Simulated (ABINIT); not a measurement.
## CrB2: single point with LDA

CrB2:

```
CELL_PARAMETERS angstrom
2.97000 0.00000 0.00000
-1.48500 2.57210 0.00000
0.00000 0.00000 3.07000
ATOMIC_POSITIONS crystal
Cr 0.00000 0.00000 0.00000
B 0.66667 0.33333 0.50000
B 0.33333 0.66667 0.50000
```

```json
{"Program": "ABINIT 10.8.3 (patched build)", "Task": "single point", "Functional": "LDA", "Potentials or basis": "JTH PAW LDA v2.0", "Cutoff": "626 eV", "k mesh": "8 × 8 × 7", "Occupations": "fermi-dirac, width 0.05 eV", "Spin": "collinear spin, ferromagnetic start", "Starting moments": "[3.0, 0.0, 0.0] μB"}
```

```json
{
  "Pressure": "-18.4 GPa",
  "Band gap on the k mesh": "none (metal or under the smearing width)",
  "Net moment": "0.81 μB per cell",
  "Site moments": "Cr +0.78; B -0.01 μB"
}
```

Stress tensor (GPa, compression positive):
```
-16.89   0.00   0.00
  0.00 -16.89   0.00
  0.00   0.00 -21.31
```

Levels at points of the mesh, in eV from the Fermi level:
Spin up:
| k point | band 6 | band 7 | band 8 | band 9 | band 10 | band 11 | band 12 | band 13 | band 14 | band 15 |
| --- | --- | --- | --- | --- | --- | --- | --- | --- | --- | --- |
| (0.00, 0.00, 0.00) | -3.81 | -3.81 | -3.54 | -2.79 | -0.43 | -0.43 | 2.10 | 2.10 | 5.24 | 5.24 |
| (0.50, 0.00, 0.00) | -10.18 | -4.08 | -4.08 | -3.65 | -0.80 | 0.10 | 0.61 | 3.34 | 5.65 | 7.28 |
Spin down:
| k point | band 7 | band 8 | band 9 | band 10 | band 11 | band 12 | band 13 | band 14 |
| --- | --- | --- | --- | --- | --- | --- | --- | --- |
| (0.00, 0.00, 0.00) | -3.55 | -2.83 | -2.74 | 0.15 | 0.15 | 2.49 | 2.49 | 5.31 |
| (0.50, 0.00, 0.00) | -4.06 | -3.80 | -3.09 | -0.24 | 0.78 | 1.46 | 3.37 | 5.99 |

Run time: 50 s on 1 thread of Arm Neoverse V1 (shared host), peak memory 0.1 GiB.

Caveat: so large a pressure means that the cell lies far from this level's equilibrium, or that cutoff or potentials fall short; a cell with one magnetic atom can't hold antiferromagnetic order, which such compounds often take; the atomic spheres overlap.
